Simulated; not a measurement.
Input for the program (plane-wave DFT), ScB$_{2}$:

```yaml
crystal:
  lattice:
    - [3.1499999905, 0.0, 0.0]
    - [-1.5749999953, 2.7279800137, 0.0]
    - [0.0, 0.0, 3.52]
  atoms:
    - { symbol: Sc, position: [0.74, 0.129, 0.803] }
    - { symbol: B, position: [1.0733333333, 0.7956666667, 1.303] }
    - { symbol: B, position: [1.4066666667, 0.4623333333, 1.303] }
basis:
  ecutwfc: 420
kpoints:
  mp_grid: { grid: [6, 6, 4] }
hamiltonian:
  xc: revpbe
scf:
  occupations: { method: fermi_dirac, width: 0.026 }
output:
  forces: true
  stress: true
  eigenvalues: false
```

Command:

```bash
dft run input.yaml --threads 1 --pin off --max-ram 1331MiB --backend cpu --events-out ev --progress --plain --runs-dir out
```

Output, shortened (HF is the Harris–Foulkes energy, dr2 the density residual in eV):

```text
Pseudopotential: Sc, paw, valence charge 11, recommended cutoff 420 eV (normal)
Pseudopotential: B, paw, valence charge 3, recommended cutoff 420 eV (normal)
Crystal: 3 atoms, lattice volume = 30.248 Å³
Basis set: ecut = 420 eV, 563 PW (Γ), exchange–correlation on 48×48×48 points (8 copies of the dense FFT grid, shifted against one another)
Bands: 13, of which v1, the nominal top of the filled ones, is band 9 counted from 1 (8 counted from 0)
Symmetry: 24 space group operations
Space group: P6/mmm (ITA 191), of the structure as read, at distance tolerance 3.1e-5 Å
k-points: 21 of 144
PAW frozen core: Sc, regenerated for the run's functional, and the local potential with it (the file was generated under x = pbe(κ = 0.804, μ = 0.2195), c = pbe(β = 0.0667))
PAW frozen core: B, regenerated for the run's functional, and the local potential with it (the file was generated under x = pbe(κ = 0.804, μ = 0.2195), c = pbe(β = 0.0667))
Initial density: superposition of atomic densities, corrected by the library's trained network
SCF iter   1: HF=-2454.815768 eV  Δρ=2.69e-3  dr2=2.16e-3
SCF iter   2: HF=-2454.815471 eV  Δρ=1.78e-3  dr2=1.27e-3
SCF iter   3: HF=-2454.815253 eV  Δρ=1.66e-4  dr2=4.52e-6
SCF iter   4: HF=-2454.815257 eV  Δρ=3.81e-5  dr2=1.90e-7
SCF iter   5: F=-2454.815257 eV  HF=-2454.815257 eV  Δρ=8.76e-6  dr2=1.54e-8
SCF iter   6: F=-2454.815257 eV  HF=-2454.815257 eV  Δρ=9.16e-7  dr2=7.83e-11
SCF 1 converged in 6 iterations: F = -2454.815257 eV  dr2 = 7.83e-11
SCF converged after 6 iterations
Free energy (F): -2454.815257 eV
E sigma→0 (E₀):  -2454.812635 eV
Entropy (-TS):   -0.005243 eV (-1.748 meV/atom)
Fermi energy:    12.005180 eV
--- Forces (eV/Å), atoms counted from 1 ---
  atom   1  Sc     0.00000000    -0.00000000     0.00000000
  atom   2  B     -0.00000000    -0.00000000     0.00000000
  atom   3  B      0.00000000     0.00000000     0.00000000
--- Stress (GPa, compression-positive) ---
        0.957838      -0.000000       0.000000
       -0.000000       0.957838       0.000000
        0.000000       0.000000       4.022329
  P = ⅓ Tr σ = 1.9793 GPa (19.793 kbar)
```

The inputs are trials, many of them unsound on purpose. Their numbers show the effect of the settings and aren't properties of the material. Forces of this functional on these PAW sets can be off by 10 %.

Wall time of the runs with 3 atoms in the input: revPBE single point, 2 s; PBE single point, 2.2 s. They ran on one thread (processor not recorded). Each time covers all that its run computed. The program was a development build.
